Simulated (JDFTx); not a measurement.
TiSi:

```xyz
2
Lattice="3.7989 0.0000 0.0000 0.0000 1.8067 2.1395 0.0000 -1.8067 2.1395" Properties=species:S:1:pos:R:3 pbc="T T T"
Ti    0.0070   -0.0256    0.2241
Si    1.9107   -0.0177    2.3994
```

The cell comes from a database or a generator and needn't be the stable form of this composition.

The cell isn't the ideal one: atoms moved at random, drawn with an rms of 0.05 Å.

A run of JDFTx 1.7.0 (patched build) on this cell left the log below. Logs are shortened: lines on timing, memory, paths and dates and some standing lists are left out, and cuts for length are marked.

```text
*************** JDFTx 1.7.0 (patched build) ***************

Input parsed successfully to the following command list (including defaults):
[... the input with its defaults ...]

---------- Setting up symmetries ----------

Found 8 point-group symmetries of the bravais lattice
Found 1 space-group symmetries with basis
Applied RMS atom displacement 0 bohrs to make symmetries exact.

---------- Initializing the Grid ----------
R =
[      7.17897            0            0  ]
[            0      3.41416     -3.41416  ]
[            0      4.04303      4.04303  ]
unit cell volume = 198.191
G =
[   0.875221          0         -0  ]
[         -0   0.920165   0.777039  ]
[          0  -0.920165   0.777039  ]
Minimum fftbox size, Smin = [  60  44  44  ]
Chosen fftbox size, S = [  60  48  48  ]

---------- Initializing tighter grid for wavefunction operations ----------
R =
[      7.17897            0            0  ]
[            0      3.41416     -3.41416  ]
[            0      4.04303      4.04303  ]
unit cell volume = 198.191
G =
[   0.875221          0         -0  ]
[         -0   0.920165   0.777039  ]
[          0  -0.920165   0.777039  ]
Minimum fftbox size, Smin = [  44  32  32  ]
Chosen fftbox size, S = [  48  32  32  ]

---------- Exchange Correlation functional ----------
Initalized PBEsol GGA exchange.
Initalized PBEsol GGA correlation.

---------- Setting up pseudopotentials ----------
Width of ionic core gaussian charges (only for fluid interactions / plotting) set to 0

Reading pseudopotential file 'pseudo/Ti.upf':
  'Ti' pseudopotential, 'PBESOL' functional
  Generated using ONCVPSP code by D. R. Hamann
  12 valence electrons, 4 orbitals, 6 projectors, 1001 radial grid points, with lMax = 2
    3S    l: 0   occupation:  2.0   eigenvalue: -2.295026
[... 49 lines left out ...]
	FillingsUpdate:  mu: +0.523652030  nElectrons: 16.000000
	FillingsUpdate:  mu: +0.501431611  nElectrons: 16.000000
SCF: Cycle:  0   F: -62.285722252230713   dF: -6.149e-02   |Residual|: 1.103e-01   |deigs|: 2.955e-02
	FillingsUpdate:  mu: +0.482966725  nElectrons: 16.000000
SCF: Cycle:  1   F: -62.295654050797644   dF: -9.932e-03   |Residual|: 3.608e-02   |deigs|: 2.790e-02
	FillingsUpdate:  mu: +0.485605779  nElectrons: 16.000000
SCF: Cycle:  2   F: -62.297666761413893   dF: -2.013e-03   |Residual|: 1.890e-02   |deigs|: 4.069e-03
	FillingsUpdate:  mu: +0.483398678  nElectrons: 16.000000
SCF: Cycle:  3   F: -62.297843529248112   dF: -1.768e-04   |Residual|: 4.670e-03   |deigs|: 3.853e-03
	FillingsUpdate:  mu: +0.483872821  nElectrons: 16.000000
SCF: Cycle:  4   F: -62.297848815826811   dF: -5.287e-06   |Residual|: 1.498e-03   |deigs|: 8.887e-04
	FillingsUpdate:  mu: +0.483608270  nElectrons: 16.000000
SCF: Cycle:  5   F: -62.297852970930656   dF: -4.155e-06   |Residual|: 1.836e-04   |deigs|: 4.219e-04
	FillingsUpdate:  mu: +0.483626185  nElectrons: 16.000000
SCF: Cycle:  6   F: -62.297853182072764   dF: -2.111e-07   |Residual|: 7.487e-05   |deigs|: 5.744e-05
	FillingsUpdate:  mu: +0.483626662  nElectrons: 16.000000
SCF: Cycle:  7   F: -62.297853296526675   dF: -1.145e-07   |Residual|: 1.980e-05   |deigs|: 1.063e-04
	FillingsUpdate:  mu: +0.483628332  nElectrons: 16.000000
SCF: Cycle:  8   F: -62.297853327605090   dF: -3.108e-08   |Residual|: 8.414e-06   |deigs|: 8.362e-05
	FillingsUpdate:  mu: +0.483628738  nElectrons: 16.000000
SCF: Cycle:  9   F: -62.297853338638923   dF: -1.103e-08   |Residual|: 2.985e-06   |deigs|: 8.793e-05
	FillingsUpdate:  mu: +0.483628627  nElectrons: 16.000000
SCF: Cycle: 10   F: -62.297853342026990   dF: -3.388e-09   |Residual|: 5.153e-06   |deigs|: 4.968e-05
	FillingsUpdate:  mu: +0.483629400  nElectrons: 16.000000
SCF: Cycle: 11   F: -62.297853343277225   dF: -1.250e-09   |Residual|: 1.014e-06   |deigs|: 3.954e-05
	FillingsUpdate:  mu: +0.483629291  nElectrons: 16.000000
SCF: Cycle: 12   F: -62.297853343606576   dF: -3.294e-10   |Residual|: 2.088e-06   |deigs|: 4.289e-05
	FillingsUpdate:  mu: +0.483629580  nElectrons: 16.000000
SCF: Cycle: 13   F: -62.297853343736072   dF: -1.295e-10   |Residual|: 2.791e-07   |deigs|: 4.277e-05
SCF: Converged (|Delta E|<1.000000e-09 for 2 iters).

Setting wave functions to eigenvectors of Hamiltonian
Converging empty states (this may take a while): |deigs|: 2.243e-04

# Stress tensor in Cartesian coordinates [Eh/a0^3]:
[  0.000132569 -1.82227e-07  -3.3711e-07  ]
[ -1.82227e-07   0.00014348    3.336e-08  ]
[  -3.3711e-07    3.336e-08  0.000185941  ]

# Ionic positions in lattice coordinates:
ion Ti   0.001842000000000   0.045291000000000   0.059441000000000 1
ion Si   0.502962000000000   0.555854000000000   0.565625000000000 1

# Forces in Cartesian coordinates:
force Ti   0.000677522809984   0.000964935655305   0.000576035614941 1
force Si  -0.000677540586792  -0.000964552841412  -0.000575413296220 1

# Energy components:
   Eewald =      -44.9948921817834062
       EH =       14.9667413716849786
     Eloc =      -49.4778163008627985
      Enl =        1.0115919788216292
      Exc =      -10.2648568563582039
 Exc_core =        1.2798270222502766
       KE =       25.1818710599148297
-------------------------------------
     Etot =      -62.2975339063327027
       TS =        0.0003194374033676
-------------------------------------
        F =      -62.2978533437360724

IonicMinimize: Iter:   0  F: -62.297853343736072  |grad|_K:  7.575e-04
IonicMinimize: None of the convergence criteria satisfied after 0 iterations.

#--- Lowdin population analysis ---
# oxidation-state Ti +0.388
# oxidation-state Si -0.262

Dumping 'run.eigStats' ...
	eMin: -1.589590 at state 0 ( [ +0.000000 +0.000000 +0.000000 ] spin 0 )
	HOMO: +0.483380 at state 38 ( [ +0.000000 +0.400000 +0.200000 ] spin 0 )
	mu  : +0.483630
	LUMO: +0.483773 at state 200 ( [ +0.285714 +0.400000 -0.200000 ] spin 0 )
	eMax: +0.859173 at state 340 ( [ +0.428571 -0.200000 -0.200000 ] spin 0 )
	HOMO-LUMO gap: +0.000393
	Optical gap  : +0.013733 at state 200 ( [ +0.285714 +0.400000 -0.200000 ] spin 0 )
Done!
```

Write the input and the command behind it.

Single point with PBEsol, no spin polarisation. The files as run (others can give the same):

TiSi.in
```
lattice \
    7.1789731714     0.0000000000     0.0000000000 \
    0.0000000000     3.4141625202    -3.4141625202 \
    0.0000000000     4.0430331388     4.0430331388
coords-type Lattice
ion Ti     0.0018420000     0.0452910000     0.0594410000 1
ion Si     0.5029620000     0.5558540000     0.5656250000 1

ion-species pseudo/Ti.upf
ion-species pseudo/Si.upf
elec-cutoff 42 336
elec-ex-corr gga-PBEsol
kpoint-folding 7 10 10
elec-smearing Fermi 0.0018374661
elec-n-bands 14
electronic-SCF nIterations 100 energyDiffThreshold 1e-09
electronic-minimize nIterations 30 energyDiffThreshold 1e-7
converge-empty-states yes
forces-output-coords Cartesian

dump-name run.$VAR
dump End Ecomponents EigStats BandEigs Kpoints Forces Stress
```

Potentials or basis: PseudoDojo-SR-PBEsol-0.4.1-standard with smoothed tails.
Run with:
```sh
$ jdftx -c 1 -i TiSi.in -o TiSi.out
```

The PBEsol single point behind this (2 atoms in its input) took 5.6 min (wall time) on one thread of Intel Xeon 6975P-C (Granite Rapids). The host was shared with other jobs.
